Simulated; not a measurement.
Runs of the program on Ti2O. Symmetry: P-3m1, No. 164, trigonal system. The conventional cell has a = 2.919 Å, b = 2.919 Å, c = 4.713 Å, α = 90.00°, β = 90.00°, γ = 120.00°. Around Ti (site symmetry 3m) lie 3 O at 2.14 Å. O (site symmetry -3m) has 6 Ti at 2.14 Å as nearest neighbours.

| share of exact exchange | gap on the mesh (eV) | pressure (GPa) | largest force (eV/Å) |
| --- | --- | --- | --- |
| 0.2 | none | 7.2 | (b) |
| 0.05 | none | 10.8 | 1.04 |
| 0.15 | none | (c) | 0.95 |
| 0.1 | none | 9.6 | (a) |

Alike in all rows: task single point; level HSE06 form with a typed share of exact exchange; potentials or basis built-in PAW; no spin polarisation; cell as given; k mesh 5 × 5 × 3; cutoff (eV) 420; smearing fermi-dirac 0.05 eV; the mesh is coarse, so values aren't converged.

Task: Estimate the missing entries.

Result: (a) 1.00; (b) 0.90; (c) 8.4.

Caveats: all runs use coarse meshes; the PAW data sets come from PBE, with cores solved anew for the run's functional, which leaves a small shift of forces and pressure; the thresholds are loose for stress; forces of over 1 eV/Å show positions far from the minimum, so gaps and moduli don't describe the material at rest (some runs).

A gap of «none» marks a metal or a gap under the smearing width.

Run times: 4 timed runs behind this (inputs of 3 atoms) needed 11 to 13 s of wall time each, on 2 threads of Arm Neoverse V1. Launch command: `dft run input.yaml --threads 2 --pin off --max-ram 5632MiB --backend cpu --events-out ev --progress --plain --runs-dir out`. The hosts were shared with other jobs. The program was a development build.
